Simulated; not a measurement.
Runs of the program on AlP. It takes space group P6_3mc (No. 186, hexagonal). Conventional cell: a = 3.863 Å, b = 3.863 Å, c = 6.341 Å, α = 90.00°, β = 90.00°, γ = 120.00°. Around P (site symmetry 3m) lie 4 Al at 2.37 to 2.38 Å. Al (site symmetry 3m) has 4 P at 2.37 to 2.38 Å as nearest neighbours. Measurements of this composition are mostly on another form, of space group No. 216.

```tsv
task	level	cutoff (eV)	gap on the mesh (eV)	pressure (GPa)	V0 of scaled cells (Å³/atom)	B0 (GPa)
band structure	LDA	196	(b)	-1.9	-	-
equation of state	LDA	-	-	-	20.05	90
equation of state	PBEsol	-	-	-	(c)	87
band structure	r2SCAN	195	2.30	0.3	-	-
band structure	PBEsol	195	(a)	-0.2	-	-
```

Alike in all rows: potentials or basis all-electron LAPW, scalar-relativistic; no spin polarisation; cell as given; k mesh 8 × 8 × 4; smearing fermi-dirac 0.05 eV; basis error allowed 0.002 eV/atom.

Question: Fill in the values left out.

Answer: (a) 1.83; (b) 1.80; (c) 20.45.

Caveats: the cell was scaled at fixed shape and fractional positions, which overstates the stiffness of a crystal with free parameters, most of all of layers and chains (some runs).

Runs at the PBE level aren't shown here.

Timing: 5 timed runs behind this (inputs of 4 atoms) took 18 s to 6.5 min of wall time each (median 22 s), on 2 threads of Intel Xeon at 2.5 GHz (Skylake/Cascade Lake) or Intel Xeon at 2.7 GHz. Among them: LDA band structure, 18 s; PBEsol equation of state, 6.5 min. This isn't a like-for-like benchmark. The hosts were shared, and the program was a development build.
